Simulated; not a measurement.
Input and command of a calculation (plane waves; scalar-relativistic PAW potentials unless the input names others):

```yaml
crystal:
  lattice:
    - [4.4351652815, -1.5159987528, 0.0215887166]
    - [4.4351652815, 1.5159987528, 0.0215887166]
    - [-3.5958711408, 0.0, 6.229674022]
  atoms:
    - { symbol: Nb, position: [0.1577909204, 0.1577909204, 0.1923502578] }
    - { symbol: Nb, position: [0.8422090796, 0.8422090796, 0.8076497422] }
    - { symbol: As, position: [0.4085975275, 0.4085975275, 0.1277538116] }
    - { symbol: As, position: [0.5914024725, 0.5914024725, 0.8722461884] }
    - { symbol: As, position: [0.863784627, 0.863784627, 0.4762792614] }
    - { symbol: As, position: [0.136215373, 0.136215373, 0.5237207386] }
  symmetry: { detect: false }
basis:
  ecutwfc: 420
kpoints:
  mp_grid: { grid: [12, 12, 6] }
hamiltonian:
  xc: pbe
scf:
  occupations: { method: gaussian, width: 0.1 }
output:
  forces: true
  eigenvalues: true
  stress: true
```

```bash
dft run input.yaml --threads 1 --pin off --max-ram 2560MiB --backend cpu --events-out ev --progress --plain --runs-dir out
```

Abridged log:
```
Pseudopotentials: kind: paw
Pseudopotential: Nb, paw, valence charge 13, recommended cutoff 420 eV (normal)
Pseudopotential: As, paw, valence charge 15, recommended cutoff 420 eV (normal)
Functional definition: PBE
Crystal: 6 atoms, lattice volume = 84.008 Å³
Basis set: ecut = 420 eV, 1629 PW (Γ), exchange–correlation on 64×64×100 points (8 copies of the dense FFT grid, shifted against one another)
Bands: 52, of which v1, the nominal top of the filled ones, is band 43 counted from 1 (42 counted from 0)
Symmetry: 1 space group operations
k-points: 436 of 864 (time reversal used)
Initial density: superposition of atomic densities (neutral atoms: chi_scale 0, normalization atom), corrected by the library's trained network
Initial wavefunctions: pseudopotential atomic-orbital guess
Functional: x = pbe(κ = 0.804, μ = 0.21951497), c = pbe(β = 0.06672455)
SCF iter   1: F=—  HF=-28528.452048 eV  |F-HF|=—  |Δ(HF+E_count)|=         —  Δρ=7.24e-3  dr2=3.89e-2  ethr=1.77e-3  ⟨swp⟩=6.4  Hψ=85425  notcnv=0  defer=23
SCF iter   2: F=—  HF=-28528.449126 eV  |F-HF|=—  |Δ(HF+E_count)|=   2.92e-3  Δρ=4.13e-3  dr2=1.06e-2  ethr=4.52e-5  ⟨swp⟩=1.0  Hψ=26169  notcnv=0  defer=42
SCF iter   3: F=—  HF=-28528.449535 eV  |F-HF|=—  |Δ(HF+E_count)|=   4.09e-4  Δρ=9.76e-4  dr2=1.02e-3  ethr=1.23e-5  ⟨swp⟩=2.0  Hψ=38952  notcnv=0  defer=42
SCF iter   4: F=—  HF=-28528.449037 eV  |F-HF|=—  |Δ(HF+E_count)|=   4.97e-4  Δρ=3.52e-4  dr2=1.25e-4  ethr=1.18e-6  ⟨swp⟩=2.0  Hψ=39214  notcnv=0  defer=42
SCF iter   5: F=—  HF=-28528.449014 eV  |F-HF|=—  |Δ(HF+E_count)|=   2.29e-5  Δρ=9.17e-5  dr2=8.55e-6  ethr=1.45e-7  ⟨swp⟩=2.2  Hψ=30392  notcnv=0  defer=42
SCF iter   6: F=—  HF=-28528.449018 eV  |F-HF|=—  |Δ(HF+E_count)|=   4.21e-6  Δρ=2.82e-5  dr2=6.23e-7  ethr=9.94e-9  ⟨swp⟩=2.0  Hψ=39213  notcnv=0  defer=42
SCF iter   7: F=-28528.449018 eV  HF=-28528.449018 eV  |F-HF|=6.48e-8  |Δ(HF+E_count)|=   6.16e-7  Δρ=6.95e-6  dr2=4.99e-8  ethr=1.16e-10  ⟨swp⟩=8.8  Hψ=103455  notcnv=0
SCF 1 converged in 7 iterations: F = -28528.449018 eV  dr2 = 4.99e-8
SCF converged after 7 iterations
Free energy (F): -28528.449018 eV
Harris-Foulkes:  -28528.449018 eV  (|F-HF|=6.48e-8)
Internal energy: -28528.445601 eV  (E = F + TS)
E sigma→0 (E₀):  -28528.447309 eV
Entropy (-TS):   -0.003417 eV (-0.569 meV/atom)
Fermi energy:    20.160058 eV
--- Forces (eV/Å), atoms counted from 1 ---
  atom   1  Nb    -0.00159070     0.00000000    -0.00136117
  atom   2  Nb     0.00159116    -0.00000001     0.00136231
  atom   3  As     0.00225916     0.00000036     0.00130898
  atom   4  As    -0.00225903    -0.00000040    -0.00130786
  atom   5  As    -0.00215873     0.00000010    -0.00048494
  atom   6  As     0.00215854    -0.00000008     0.00048329
--- Stress (GPa, compression-positive) ---
       59.991056      -0.000001      -0.008555
       -0.000001      59.994529       0.000002
       -0.008553       0.000002      60.002414
  P = ⅓ Tr σ = 59.9960 GPa (599.960 kbar)
```

Apart from outputs, empty bands and the relaxation, which only the reference makes, the input differs from a reference run on usual settings in crystal.symmetry: not typed → {"detect": false}. The reference, at the same geometry, ended its own course with pressure 60.00 GPa, largest force 0.003 eV/Å, no gap on the mesh. This run converged in 7 SCF iterations with an energy at zero smearing within 0.01 meV/atom of the reference's, pressure 60.00 GPa, largest force 0.003 eV/Å, no gap on the mesh.

The run took 84 s on 1 thread of Intel(R) Xeon(R) 6975P-C (Granite Rapids), on a shared host, peak memory 1.4 GiB.